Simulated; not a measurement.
RbAu: how the free axis answers a strain

RbAu, Pm-3m, a = 4.098 Å. The structure is a COD entry; whether it is the stable form wasn't checked. The program: r2SCAN, PAW, 500 eV, Γ-centred 10×10×10 mesh on 2 atoms, Gaussian smearing 0.02 eV; no spin polarisation. Series: biaxial strain in the a-b plane, c and atoms relaxed; x is the strain in per cent. y is the change of c in per cent of 4.098 Å.

```
x (%) y (%)
 -4.5      ?
 -3.0   2.72
 -1.5   1.32
  0.0   0.00
  1.5  -1.33
  3.0  -2.53
  4.5  -3.64
```

Problem. Fit y = c1 x + c2 x² to the other rows, say what c1 measures, and predict the missing y.

Solution. Least squares on the rows shown. y = −0.8717 x + 0.01273 x². With no stress along c, c1 = −2C12/C11 = -0.872. At x = -4.5 the fit asked for gives 4.18 %. The run gave 4.16 %, so the fit is 0.02 % too high, within the rms miss on the fitted rows (0.03 %).

Spin–orbit coupling is left out, which can shift energies with elements as heavy as these.

Cost: 14 of the runs behind this (inputs of 2 atoms) took 9.4 to 67 s of wall time each (median 23 s), on one thread (processor not recorded). Among them: r2SCAN single point, 9.4 s; r2SCAN cell relaxation (6 runs), 61 to 67 s each. Each time covers all that its run computed. The program was a development build.
